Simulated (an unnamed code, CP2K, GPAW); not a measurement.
BiTe: programs and potentials compared

```
Bi Te
1.0
     4.57498    0.00000    0.00000
     2.28749    3.96205    0.00000
     2.28749    1.32068    3.73546
Bi Te
1 1
Direct
  0.00000 0.00000 0.00000
  0.50000 0.50000 0.50000
```

Alike in all runs: task single point; functional RPBE; k mesh 7 × 7 × 7; occupations gaussian, width 0.1 eV; no spin polarisation; no spin-orbit coupling. Pressure is positive in compression and, in plane waves, holds the error of the finite cutoff.

```tsv
program and potentials	plane-wave cutoff (eV)	notes	pressure (GPa)
CP2K, POTENTIAL_UZH Bi GTH-PBE-q5, Te GTH-PBE-q6; TZVP-MOLOPT-PBE-GTH basis	-	atomic basis; potentials made for PBE; 5.5 valence electrons an atom on average	2.02
unnamed code, all-electron LAPW, scalar-relativistic	-	-	2.25
GPAW, the program's PAW data sets (release 1.2.1) made for this functional	600	10.5 valence electrons an atom on average	2.03
```

The pressure spans 2.02 (CP2K, POTENTIAL_UZH Bi GTH-PBE-q5, Te GTH-PBE-q6; TZVP-MOLOPT-PBE-GTH basis) to 2.25 GPa (unnamed code, all-electron LAPW, scalar-relativistic), with all-electron results at 2.25. Rows in atomic bases carry the error of their basis and grid, which can be large.

The functional is the same throughout but for its coding, so the spread measures potentials, basis and numerics; runs on potential files found faulty are left out.

All three calculations put the rocksalt cell under modest compression, so RPBE would favour a larger volume than the one supplied. That fits the functional's known character: its exchange rewards strong density gradients more than PBE does, which weakens bonds and expands lattices, especially soft ones of heavy p-block elements. The sign of the pressure is therefore robust across the three treatments, while its size is less tightly fixed.

The near coincidence of CP2K at 2.02 GPa and GPAW at 2.03 GPa is not proof that either is converged to the all-electron value, which lies higher at 2.25 GPa. The two differ in valence space as well as in basis, and partly cancelling errors could bring them together. Nor does their agreement show that the Bi 5d shell is inert in this compound.

Rocksalt BiTe has one valence electron more per formula unit than the IV–VI tellurides, which places electrons in antibonding p states and probably softens the lattice further. A pressure at one volume cannot show whether this structure is favoured over the layered form known for BiTe.

Wall time of the runs with 2 atoms in the input: RPBE single point in the unnamed code, 6.8 s on one thread of Arm Neoverse V2. The hosts were shared with other jobs. The unnamed code was a development build.
